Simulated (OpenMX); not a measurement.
## AlBW under changes of volume

One of the cells (11.509 Å³/atom); the others are scaled copies at fixed shape and fractional positions:

```xyz
6
Lattice="1.6008 -6.9530 0.0000 1.6008 6.9530 0.0000 0.0000 0.0000 3.1020" Properties=species:S:1:pos:R:3 pbc="T T T"
Al    1.6017   -2.7398    0.7489
Al    1.6019    2.7828    2.3290
B     1.6210   -0.5098    0.7971
B     1.5988    0.5148    2.3392
W     1.5561    5.6964    2.3620
W     1.6253   -5.7445    0.7298
```

| Quantity | Value |
| --- | --- |
| Program | OpenMX 3.8.5 |
| Functional | LDA |
| Potentials or basis | OpenMX 2013 LDA set, Al7.0-s2p2d1, B7.0-s2p2d1, W7.0-s3p2d2f1, fixed grid of 36 × 36 × 36 points |
| k mesh | 9 × 9 × 9 |
| Occupations | fermi-dirac, width 0.05 eV |
| Spin | no spin polarisation |

```tsv
volume (Å³/atom)	energy over the lowest point (meV/atom)	largest force (eV/Å)
10.818	?	?
11.048	4.93	1.542
11.279	0.00	1.351
11.509	2.76	1.184
11.739	12.46	1.026
11.969	28.41	0.897
```

Problem. What does the run at 10.818 Å³/atom give?

Solution. Energy over the lowest point 18.31 meV/atom; largest force 1.744 eV/Å.

Worked out: A Birch-Murnaghan fit of order 3 (a polynomial in V^(-2/3)) to the other rows has its minimum at 11.31 Å³/atom with B0 = V·E''(V) = 259 GPa and B' = 4.0 at fixed shape and positions, which overstates the stiffness. It gives 18.34 meV/atom at 10.818 Å³/atom, against the run's 18.31.

Energies are extrapolated to zero smearing.

Caveats: the basis of atomic orbitals isn't converged, which shifts pressures, moduli and gaps; forces of over 1 eV/Å show positions far from the minimum, so gaps and moduli don't describe the material at rest (some runs).

Run times: 6 timed runs behind this (LDA single point; inputs of 6 atoms) took 6.6 to 7.7 min of wall time each (median 7.5 min), on one thread of Arm Neoverse V2. Launch command: `openmx AlBW.dat -nt 1 > AlBW.std`. The hosts were shared with other jobs, which can slow a run.
